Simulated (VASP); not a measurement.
Here is a VASP 6.6.1 calculation.

Contents of INCAR:

```
SYSTEM = InGaP2
  ALGO = Fast
  EDIFF = 1E-6
  ENCUT = 520
  GGA = PS
  ISIF = 2
  ISMEAR = -1
  LASPH = .True.
  LCHARG = .False.
  LREAL = Auto
  LWAVE = .False.
  NBANDS = 86
  NELM = 100
  PREC = Accurate
  SIGMA = 0.1551
```

File KPOINTS:

```
Automatic mesh
0
Gamma
  2 2 2
  0.5 0.5 0.5
```

Contents of POSCAR:

```
InGaP2
1.0
    4.1342684950      7.1607630855      0.0000000000
    8.2685369901      0.0000000000      0.0000000000
    4.1342684950      2.3869210285     -6.7644609593
In Ga P
4 4 8
Direct
    0.4844742525      0.4984227852      0.5212663686
    0.4960618582      0.0058769912      0.5142053478
   -0.0003546437      0.5030153982      0.4713488657
    0.0074918573     -0.0008033972      0.5221691752
   -0.0189008766      0.0110628225      0.9935048839
    0.0224321051      0.4694049058      1.0178472522
    0.5252847077     -0.0156911909      1.0191667956
    0.4997060179      0.4947144247      0.9826134026
    0.1297151476      0.1457670930      0.6187215841
    0.0992598574      0.6314038192      0.6090606517
    0.6206718035      0.1350503440      0.6421156137
    0.6260718798      0.6079550401      0.6342478766
    0.6443113245      0.6579686176      0.0447632120
    0.6247207784      0.1381258705      0.0986255969
    0.1224489150      0.6310222882      0.1056617821
    0.1180573898      0.1235211899      0.0984804265
```

Potentials or basis: VASP PAW PBE potentials, release 64 (In_d, Ga_d, P).

Launch:

```bash
$ cat potpaw_PBE.64/In_d/POTCAR potpaw_PBE.64/Ga_d/POTCAR potpaw_PBE.64/P/POTCAR > POTCAR
$ mpirun -np 1 vasp_std > vasp.out
```

Question: What does it give for the pressure?

Answer: -4.0 GPa.

Question: Estimate the band gap on the k mesh.

Answer: 0.43 eV, direct.

Question: Predict the largest force.

Answer: 2.239 eV/Å.

Forces on the atoms (eV/Å):
```
In  -0.201 -1.141  1.222
In  -0.208  0.979  0.354
In   0.520 -0.432 -0.237
In  -0.774 -0.841  1.046
Ga   0.042  0.373  0.525
Ga  -0.333 -1.468  1.184
Ga  -0.828 -1.670  1.240
Ga   0.843 -0.138 -0.146
P   -0.885  0.128 -1.246
P    0.877  1.409 -1.162
P   -0.666  0.488 -0.396
P    0.972 -0.557  0.309
P   -0.829  0.991 -1.507
P    0.641  0.521 -1.248
P    0.187  0.251  1.059
P    0.643  1.107 -0.995
```

Caveat: the PAW data sets were made with another functional, which shifts forces and pressure a little; spin-orbit coupling is left out, which moves the levels of the heavy elements. A k mesh can miss the band edges.

The PBEsol single point behind this (16 atoms in its input) took 9.8 min on one MPI rank of Intel Xeon 6975P-C (Granite Rapids). The host was shared, so the time is rough.
